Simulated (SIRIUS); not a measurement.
**SnSeS under changes of volume**

One of the cells (25.975 Å³/atom); the others are scaled copies at fixed shape and fractional positions:

```
Sn Se S
1.0
     3.76020    0.00000    0.00000
    -1.88010    3.25643    0.00000
     0.00000    0.00000    6.36403
Sn Se S
1 1 1
Direct
  0.33333 0.66667 0.00765
  0.00000 0.00000 0.75771
  0.66667 0.33333 0.23464
```

The cell comes from a database or a generator and needn't be the stable form of this composition.

- Program: SIRIUS 7.12.0
- Functional: LDA
- Potentials or basis: all-electron FP-LAPW
- Cutoff: 173 eV
- Basis: apw+lo standard
- k mesh: 8 × 8 × 4
- Occupations: fermi-dirac, width 0.05 eV
- Spin: no spin polarisation

```tsv
volume (Å³/atom)	energy over the lowest point (meV/atom)	gap on the mesh (eV)
24.417	4.11	0.95
24.936	0.00	0.92
25.456	?	?
25.975	6.40	0.85
26.495	15.85	0.81
27.015	28.88	0.78
27.534	45.10	0.75
```

Question: What does the run at 25.456 Å³/atom give?

Answer: Energy over the lowest point 1.05 meV/atom; gap on the mesh 0.88 eV.

Worked out: A Birch-Murnaghan fit of order 3 (a polynomial in V^(-2/3)) to the other rows has its minimum at 25.09 Å³/atom with B0 = V·E''(V) = 73 GPa and B' = 4.5 at fixed shape and positions, which overstates the stiffness. It gives 0.95 meV/atom at 25.456 Å³/atom, against the run's 1.05. A straight line through the other rows of the gap, of slope -1.7 eV per unit of ln V, gives 0.88 eV, against the run's 0.88.

Energies are extrapolated to zero smearing.

Caveats: spin-orbit coupling is left out, which moves the levels of the heavy elements.

A mesh can miss the band edges.

Run times: 7 timed runs behind this (LDA equation of state; inputs of 3 atoms) took 2.1 to 2.4 min of wall time each (median 2.2 min), on one thread of Arm Neoverse V2. The hosts were shared, so the times are rough.
